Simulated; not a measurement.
Method: DFT PBE, scalar-relativistic, plane waves, PAW.

Settings: cutoff 420 eV, Γ-centred mesh 6×6×6 on the computed 8-atom cell, Gaussian smearing of 0.02 eV; no spin polarisation.

```
CELL_PARAMETERS angstrom
3.47108 2.00403 7.30659
-3.47108 2.00403 7.30659
0.00000 -4.00805 7.30659
ATOMIC_POSITIONS crystal
Si 0.94311 0.94311 0.94311
Si 0.05689 0.05689 0.05689
I 0.21445 0.92547 0.59627
I 0.92547 0.59627 0.21445
I 0.59627 0.21445 0.92547
I 0.78555 0.07453 0.40373
I 0.07453 0.40373 0.78555
I 0.40373 0.78555 0.07453
```

**Question.** Is this geometry at equilibrium? Which atom feels the largest force?

**Answer.** It isn't. Atom 1 (Si) feels (0.00, 0.00, 3.91) eV/Å, 3.908 eV/Å in size, and symmetry-related atoms feel the same size.

**Question.** Give all forces and the stress.

**Answer.**
```csv
atom,Fx,Fy,Fz
Si1,0.000,0.000,3.908
Si2,0.000,0.000,-3.908
I3,1.682,2.949,-0.877
I4,1.713,-2.931,-0.877
I5,-3.395,-0.017,-0.877
I6,-1.682,-2.949,0.877
I7,-1.713,2.931,0.877
I8,3.395,0.017,0.877
```
Stress (GPa, compression positive):
```
12.88  0.00  0.00
 0.00 12.88  0.00
 0.00  0.00  2.58
```

 The cell holds molecules, and where no dispersion correction was added their binding is poorly described.

Timing: the PBE single point behind this (8 atoms in its input) took 45 s (wall time) on one thread (processor not recorded). Launch command: `dft run input.yaml --threads 1 --pin off --max-ram 2560MiB --backend cpu --events-out ev --progress --plain --runs-dir out`. The program was a development build.
